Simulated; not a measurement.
AgAu under changes of volume

One of the cells (17.408 Å³/atom); the others are scaled copies at fixed shape and fractional positions:

```
Au Ag
1.0
     1.45759    0.84154    4.73064
    -1.45759    0.84154    4.73064
     0.00000   -1.68308    4.73064
Au Ag
1 1
Direct
  0.50000 0.50000 0.50000
  0.00000 0.00000 0.00000
```

The cell comes from a database or a generator and needn't be the stable form of this composition.

| Quantity | Value |
| --- | --- |
| Program | unnamed code |
| Functional | r2SCAN |
| Potentials or basis | all-electron LAPW, scalar-relativistic |
| Cutoff | 242 eV (chosen from the basis error) |
| Basis error allowed | 0.001 eV/atom |
| k mesh | 11 × 11 × 11 |
| Occupations | fermi-dirac, width 0.05 eV |
| Spin | no spin polarisation |

| volume (Å³/atom) | energy over the lowest point (meV/atom) | pressure (GPa) |
| --- | --- | --- |
| 16.364 | 26.98 | 9.1 |
| 16.712 | 11.05 | 5.6 |
| 17.060 | 2.37 | 2.5 |
| 17.408 | 0.00 | -0.3 |
| 17.756 | 3.17 | -2.6 |
| 18.104 | 11.19 | -4.7 |
| 18.453 | ? | ? |

Task: What does the run at 18.453 Å³/atom give?

Result: Energy over the lowest point 23.45 meV/atom; pressure -6.5 GPa.

Worked out: A Birch-Murnaghan fit of order 3 (a polynomial in V^(-2/3)) to the other rows has its minimum at 17.38 Å³/atom with B0 = V·E''(V) = 129 GPa and B' = 5.7 at fixed shape and positions, which overstates the stiffness. It gives 23.47 meV/atom at 18.453 Å³/atom, against the run's 23.45, and -dE/dV = -6.5 GPa, against -6.5.

Energies are extrapolated to zero smearing.

Run times: 7 timed runs behind this (r2SCAN single point; inputs of 2 atoms) took 2 to 2.5 min of wall time each (median 2.3 min), on one thread of Intel Xeon at 2.5 GHz (Skylake/Cascade Lake). Launch command: `dft run input.yaml --threads 1 --pin off --max-ram 3072MiB --backend cpu --events-out ev --progress --plain --runs-dir out`. The hosts were shared, so the times are rough. The program was a development build.
